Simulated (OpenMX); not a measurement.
MnSe under changes of volume

One of the cells (24.642 Å³/atom); the others are scaled copies at fixed shape and fractional positions:

```xyz
2
Lattice="0.0000 2.9100 2.9100 2.9100 0.0000 2.9100 2.9100 2.9100 0.0000" Properties=species:S:1:pos:R:3 pbc="T T T"
Se    4.3650    4.3650    4.3650
Mn    0.0000    0.0000    0.0000
```

| Item | Value |
| --- | --- |
| Program | OpenMX 3.8.5 |
| Functional | LDA |
| Potentials or basis | OpenMX 2013 LDA set, Se7.0-s3p2d2, Mn6.0-s3p2d2, fixed grid of 40 × 40 × 40 points |
| k mesh | 9 × 9 × 9 |
| Occupations | fermi-dirac, width 0.05 eV |
| Spin | collinear spin, ferromagnetic start |
| Starting moments | [0.0, 4.0] μB |

| volume (Å³/atom) | energy over the lowest point (meV/atom) | moment (μB per cell) |
| --- | --- | --- |
| 23.164 | 0.00 | 4.61 |
| 23.656 | 1.67 | 4.70 |
| 24.149 | 5.80 | 4.76 |
| 24.642 | 12.11 | 4.82 |
| 25.135 | 20.16 | 4.87 |
| 25.628 | ? | ? |
| 26.121 | 42.55 | 4.93 |

Task: What does the run at 25.628 Å³/atom give?

Result: Energy over the lowest point 30.21 meV/atom; moment 4.90 μB per cell.

Worked out: A Birch-Murnaghan fit of order 3 (a polynomial in V^(-2/3)) to the other rows has its minimum at 23.04 Å³/atom, just outside them, with B0 = V·E''(V) = 36 GPa (rough, since the energies scatter). It gives 30.47 meV/atom at 25.628 Å³/atom, against the run's 30.21. A parabola through the other rows of the moment, of slope 0.0618 μB per Å³/atom there, gives 4.91 μB, against the run's 4.90.

Energies are extrapolated to zero smearing.

Caveats: the basis of atomic orbitals isn't converged, which shifts pressures, moduli and gaps; a cell with one magnetic atom can't hold antiferromagnetic order, which such compounds often take.

Timing: 7 timed runs behind this (LDA single point; inputs of 2 atoms) took 2.3 to 2.7 min of wall time each (median 2.4 min), on one thread of Intel Xeon Platinum 8488C (Sapphire Rapids). Launch command: `openmx MnSe.dat -nt 1 > MnSe.std`. The hosts were shared with other jobs.
